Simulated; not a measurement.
A surface is cut from this relaxed crystal of InSe:

```yaml
crystal:
  lattice:
    - [5.94661, -2.06926, 0.01756]
    - [5.94661, 2.06926, 0.01756]
    - [-1.60811, 0.00000, 4.19917]
  atoms:
    - { symbol: In, position: [0.88486, 0.88486, 0.01934] }
    - { symbol: In, position: [0.11514, 0.11514, 0.98066] }
    - { symbol: Se, position: [0.65294, 0.65294, 0.63354] }
    - { symbol: Se, position: [0.34706, 0.34706, 0.36646] }
```

Miller indices refer to the conventional cell of C2/m (No. 12), a = 11.893 Å, b = 4.139 Å, c = 4.497 Å, α = 90.00°, β = 110.79°, γ = 90.00°. The bulk's gap is 0.52 eV.

The (100) slab of 8 planes, 8.6 Å thick with 15 Å of vacuum as cut; outer planes In (top) and In (bottom).

The calculation used DFT PBE+D3(BJ), scalar-relativistic, plane waves, PAW. Plane waves to 420 eV, a k mesh through Γ of 8×8×1 on the computed 8-atom cell and Gaussian smearing (0.05 eV); no spin polarisation. A dipole correction removes the field between periodic images along c.

This cut of an insulator is polar or leaves open shells, so the slab is metallic here; real surfaces compensate by reconstruction or adsorbates.

Results for the unrelaxed slab:

```json
{
 "Surface energy (mean of both faces)": "0.90 J/m²",
 "Gap of the slab on the mesh": "none (metal or semimetal)",
 "Work function": "4.21 eV"
}
```

Spin polarisation was left out, and a magnetic state may lie lower. Gaps are read on the k points sampled, so a band crossing between them can be missed.

The reference crystal is a form of InSe, which isn't its usual structure.

Wall-clock times, where recorded: PBE+D3(BJ) single point (8 atoms), 3.9 min; PBE+D3(BJ) cell relaxation (4 atoms), 5.2 min. They ran on one thread of Intel Xeon at 2.5 GHz (Skylake/Cascade Lake). Launch command: `dft run input.yaml --threads 1 --pin off --max-ram 2560MiB --backend cpu --events-out ev --progress --plain --runs-dir out`. This isn't a like-for-like benchmark. The hosts were shared, and the program was a development build.
